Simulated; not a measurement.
The geometry is COD entry 9008865, unchecked; take it as a test cell. The listed cell was then made from it by scaling, straining or moving an atom.

An input for CuCl: DFT, PBEsol, all-electron LAPW, scalar-relativistic.

Command: `dft run input.yaml --threads 1 --pin off --max-ram 4096MiB --backend cpu --events-out ev --progress --plain --runs-dir out` The run took 3.3 min on 1 thread of Arm Neoverse V1, with other jobs on the host, peak memory 0.67 GiB.

```yaml
crystal:
  lattice:
    - [3.8709002877, 0.0, 0.0]
    - [-1.9354501438, 3.3522979847, 0.0]
    - [0.0, 0.0, 6.42]
  atoms:
    - { symbol: Cu, position: [0.3333333333, 0.6666666667, 0.0] }
    - { symbol: Cu, position: [0.6666666667, 0.3333333333, 0.5] }
    - { symbol: Cl, position: [0.3333333333, 0.6666666667, 0.385] }
    - { symbol: Cl, position: [0.6666666667, 0.3333333333, 0.885] }
kpoints:
  mp_grid: { grid: [12, 12, 7] }
  band_path:
    path:
      - [0.0, 0.0, 0.0]
      - [0.5, 0.0, 0.0]
      - [0.3333333333, 0.3333333333, 0.0]
      - [0.0, 0.0, 0.0]
      - [0.0, 0.0, 0.5]
      - [0.5, 0.0, 0.5]
      - [0.3333333333, 0.3333333333, 0.5]
      - [0.0, 0.0, 0.5]
      - [0.5, 0.0, 0.5]
    npoints: 5
scf:
  occupations: { method: fermi_dirac, width: 0.03 }
hamiltonian:
  xc: pbesol
  pseudopotentials: { kind: all_electron, lapw: { basis_error: 0.0005 } }
output:
  forces: true
  stress: true
  eigenvalues: true
```

Set-up and iterations as logged by the program (the results part is left out, to be predicted):

```
LAPW: plane waves up to 8.951 Å⁻¹, error target 5.0e-4 eV per atom; small_component_spin mean_spin; Cl in spheres of 1.054 Å, 15 of its electrons in bands, Dirac shells []; Cu in spheres of 1.299 Å, 19 of its electrons in bands, Dirac shells []
Engine: dft
Pseudopotentials: kind: all_electron
Pseudopotential: Cu, LAPW, valence charge 19, Koelling and Harmon's equation, gaussian nucleus
Pseudopotential: Cl, LAPW, valence charge 15, Koelling and Harmon's equation, gaussian nucleus
Functional definition: PBEsol
  exchange = pbesol_x
  correlation = pbesol_c
Crystal: 4 atoms, lattice volume = 83.309 Å³
Basis set: ecut = 305.26404329019175 eV, 1003 PW (Γ), exchange–correlation at level 2
Bands: 41, of which v1, the nominal top of the filled ones, is band 34 counted from 1 (33 counted from 0)
Symmetry: 12 space group operations
Space group: P63mc (ITA 186), of the structure as read, at distance tolerance 4.4e-5 Å
k-points: 76 of 1008 (time reversal used)
Non-local potential: Cu, projectors of the file, none
Non-local potential: Cl, projectors of the file, none
Initial density: superposition of atomic densities (chi_scale 0.1, normalization cell, long waves kept (reshape's long-wave potential 0.00 eV rms))
Initial wavefunctions: plane waves of lowest kinetic energy (no species holds an atomic orbital)
Functional: x = pbesol(κ = 0.804, μ = 0.12345679012345678), c = pbesol(β = 0.046)
iter 1 solved again at ethr=8.84e-4 eV; its pass at ethr=1.00e-1 eV (dr2=6.01e-1 eV) is discarded
SCF iter   1: F=—  HF=-115076.233199 eV  |F-HF|=—  |Δ(HF+E_count)|=         —  Δρ=2.25e-2  dr2=6.04e-1  ethr=8.84e-4  ⟨swp⟩=2.0  Hψ=21203  notcnv=0
SCF iter   2: F=—  HF=-115076.454361 eV  |F-HF|=—  |Δ(HF+E_count)|=   2.21e-1  Δρ=1.04e-2  dr2=1.18e-1  ethr=8.84e-4  ⟨swp⟩=3.0  Hψ=10774  notcnv=0
SCF iter   3: F=—  HF=-115075.820577 eV  |F-HF|=—  |Δ(HF+E_count)|=   6.34e-1  Δρ=8.65e-3  dr2=8.50e-2  ethr=1.73e-4  ⟨swp⟩=3.0  Hψ=10288  notcnv=0
SCF iter   4: F=—  HF=-115075.791386 eV  |F-HF|=—  |Δ(HF+E_count)|=         —  Δρ=3.66e-3  dr2=1.72e-2  ethr=1.25e-4  ⟨swp⟩=2.0  Hψ=9494  notcnv=0
the basis was enlarged: its passes take 502.0 KiB over the memory plan, 1 of 1 planned eigensolver slots
iter 5 solved again at ethr=1.82e-6 eV; its pass at ethr=2.52e-5 eV (dr2=1.24e-3 eV) is discarded
SCF iter   5: F=—  HF=-115075.791449 eV  |F-HF|=—  |Δ(HF+E_count)|=   6.30e-5  Δρ=1.08e-3  dr2=1.24e-3  ethr=1.82e-6  ⟨swp⟩=2.0  Hψ=15883  notcnv=0
SCF iter   6: F=—  HF=-115075.790528 eV  |F-HF|=—  |Δ(HF+E_count)|=   9.21e-4  Δρ=4.51e-4  dr2=2.61e-4  ethr=1.82e-6  ⟨swp⟩=2.2  Hψ=8987  notcnv=0
SCF iter   7: F=—  HF=-115075.790605 eV  |F-HF|=—  |Δ(HF+E_count)|=   7.69e-5  Δρ=1.21e-4  dr2=2.57e-5  ethr=3.84e-7  ⟨swp⟩=3.0  Hψ=9440  notcnv=0
SCF iter   8: F=—  HF=-115075.790638 eV  |F-HF|=—  |Δ(HF+E_count)|=   3.36e-5  Δρ=2.88e-5  dr2=7.57e-7  ethr=3.77e-8  ⟨swp⟩=3.0  Hψ=9989  notcnv=0
SCF iter   9: F=—  HF=-115075.790638 eV  |F-HF|=—  |Δ(HF+E_count)|=   3.85e-7  Δρ=9.03e-6  dr2=1.10e-7  ethr=1.11e-9  ⟨swp⟩=3.0  Hψ=9720  notcnv=0
SCF iter  10: F=-115075.790638 eV  HF=-115075.790638 eV  |F-HF|=6.74e-9  |Δ(HF+E_count)|=   1.27e-8  Δρ=3.21e-6  dr2=1.08e-8  ethr=1.61e-10  ⟨swp⟩=3.0  Hψ=9325  notcnv=0
```

(1) What pressure will this run report?

(2) How large will the largest force be?

(3) Is there a band gap?

Results:

(1) -5.20 GPa (positive in compression).

(2) 0.042 eV/Å.

(3) 0.37 eV, direct at Γ (so small a gap may close at points that the mesh and path miss).
